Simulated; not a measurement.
# Ti2Pd: energy and pressure over a range of volumes

An exercise on one series of results from a longer session: the logs are not shown, and one member is left open.

Program: an electronic-structure code. Level of theory: DFT PBEsol, scalar-relativistic. These are calculated values, not measurements.

### Starting point

It takes space group I4/mmm (No. 139, tetragonal). The conventional cell has a = 3.090 Å, b = 3.090 Å, c = 10.054 Å, α = 90.00°, β = 90.00°, γ = 90.00°. Around Ti (site symmetry 4mm) lie 4 Pd at 2.71 Å and 9 Ti at 2.84 to 3.22 Å. Around Pd (site symmetry 4/mmm) lie 8 Ti at 2.71 Å and 4 Pd at 3.09 Å.

As a file:

```xyz
3
Lattice="-1.5450 1.5450 5.0270 1.5450 -1.5450 5.0270 1.5450 1.5450 -5.0270" Properties=species:S:1:pos:R:3 pbc="T T T"
Ti    0.0000    0.0000    3.4184
Ti    0.0000    0.0000    6.6356
Pd    0.0000    0.0000    0.0000
```

Atoms are numbered in the order of the input: Ti1, Ti2, Pd3.

The first run:

File input.yaml:

```yaml
crystal:
  lattice:
    - [-1.5241190619, 1.5241190619, 4.9590592391]
    - [1.5241190619, -1.5241190619, 4.9590592391]
    - [1.5241190619, 1.5241190619, -4.9590592391]
  atoms:
    - { symbol: Ti, position: [0.34, 0.34, 0.0] }
    - { symbol: Ti, position: [0.66, 0.66, 0.0] }
    - { symbol: Pd, position: [0.0, 0.0, 0.0] }
kpoints:
  mp_grid: { grid: [16, 16, 16] }
  band_path:
    path:
      - [0.0, 0.0, 0.0]
      - [0.0, 0.0, 0.5]
      - [0.25, 0.25, 0.25]
      - [0.0, 0.5, 0.0]
      - [0.0, 0.0, 0.0]
      - [0.5, 0.5, -0.5]
      - [0.2736145245, 0.7263854755, -0.2736145245]
      - [-0.2736145245, 0.2736145245, 0.2736145245]
      - [0.0, 0.0, 0.0]
    npoints: 5
scf:
  occupations: { method: fermi_dirac, width: 0.05 }
hamiltonian:
  xc: pbesol
  pseudopotentials: { kind: all_electron, lapw: { basis_error: 0.0005 } }
output:
  forces: true
  stress: true
  eigenvalues: true
```

The run is started by

```sh
dft run input.yaml --threads 1 --pin off --max-ram 4096MiB --backend cpu --events-out ev --progress --plain --runs-dir out
```

Steps of the session up to this table: Volume × 0.96, LAPW; Volume × 0.96, PAW; Volume × 0.96, crystal datasets; Volume × 0.99, LAPW; Volume × 0.99, PAW; Volume × 0.99, crystal datasets; Volume × 1.02, LAPW; Volume × 1.02, PAW; Volume × 1.02, crystal datasets; Volume × 1.06, LAPW; Volume × 1.06, PAW; Volume × 1.06, crystal datasets.

One of the session's tables, all rows but one given; the rest of the session is left out.

| method | volume (Å³/atom) | pressure (GPa) | largest force (eV/Å) |
| --- | --- | --- | --- |
| LAPW | 15.359 | 2.93 | 0.754 |
| LAPW | 15.839 | -1.98 | 0.647 |
| LAPW | 16.319 | -6.14 | 0.556 |
| LAPW | 16.959 | -10.73 | 0.454 |
| PAW | 15.359 | 2.95 | 0.755 |
| PAW | 15.839 | ? | ? |
| PAW | 16.319 | -6.12 | 0.557 |
| PAW | 16.959 | -10.71 | 0.454 |
| crystal datasets | 15.359 | 2.93 | 0.754 |
| crystal datasets | 15.839 | -1.97 | 0.648 |
| crystal datasets | 16.319 | -6.14 | 0.556 |
| crystal datasets | 16.959 | -10.73 | 0.454 |

**Question.** Estimate the row for PAW, 15.839.

As computed: pressure (GPa): -1.96; largest force (eV/Å): 0.648. In the column «pressure (GPa)» it lies between crystal datasets, 15.839 (-1.97) and LAPW, 15.359 (2.93).

To keep in mind: Shape and positions are held, so a fully relaxed modulus can be lower. Warnings in the runs' records: gradients without spin orbit, crystal datasets made.

Cost: 12 timed runs behind this (inputs of 3 atoms) needed 23 s to 5.3 min of wall time each (median 96 s), on one thread of Intel Xeon Platinum 8259CL (Skylake/Cascade Lake). The hosts were shared, and the program was a development build.
